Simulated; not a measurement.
# Is this TiO structure a true minimum?

It was relaxed at this level from a Materials Project cell.

The calculation used DFT PBE, scalar-relativistic, plane waves, PAW. Cutoff 420 eV; k points 12×12×14 on the computed 6-atom cell (Γ-centred); Gaussian smearing, width 0.10 eV; no spin polarisation.

The cell below (6 atoms, space group P-62m (No. 189)) is relaxed within its symmetry.

```xyz
6
Lattice="5.0158 0.0000 0.0000 -2.5079 4.3438 0.0000 0.0000 0.0000 2.8762" Properties=species:S:1:pos:R:3 pbc="T T T"
Ti    2.5079    1.4479    1.4381
Ti    0.0000    2.8959    1.4381
Ti    0.0000    0.0000    0.0000
O     1.5210    2.6345    0.0000
O     1.9738    0.0000    0.0000
O    -0.9869    1.7093    0.0000
```

For the test a repeat of it with 12 atoms (edges 5.02, 5.02, 5.75 Å) was strained at random (σ = 1.5 % a component), the atoms were moved at random (σ = 0.05 Å), and all was relaxed again on a coarse 6×6×4 mesh (in the run’s order of axes) with 0.20 eV smearing, with no symmetry imposed.

No Hubbard U is applied to the open shell of Ti.

Question: Is the structure stable against such a distortion?

Answer: It returns, within 1 meV/atom of the unmoved cell on that mesh and with the same symmetry when read at 0.1 Å. So it is stable against the distortions that fit this cell and that this random move excites. Modes that don't fit the cell aren't tested.

Wall time of the runs, where recorded: PBE single point (12 atoms), 8.1 s; PBE cell relaxation (2 runs, 6 to 12 atoms), 1.8 to 3 min each. They ran on one thread of Intel Xeon Platinum 8488C (Sapphire Rapids). Launch command: `dft run input.yaml --threads 1 --pin off --max-ram 2560MiB --backend cpu --events-out ev --progress --plain --runs-dir out`. This isn't a like-for-like benchmark. The hosts were shared, and the program was a development build.
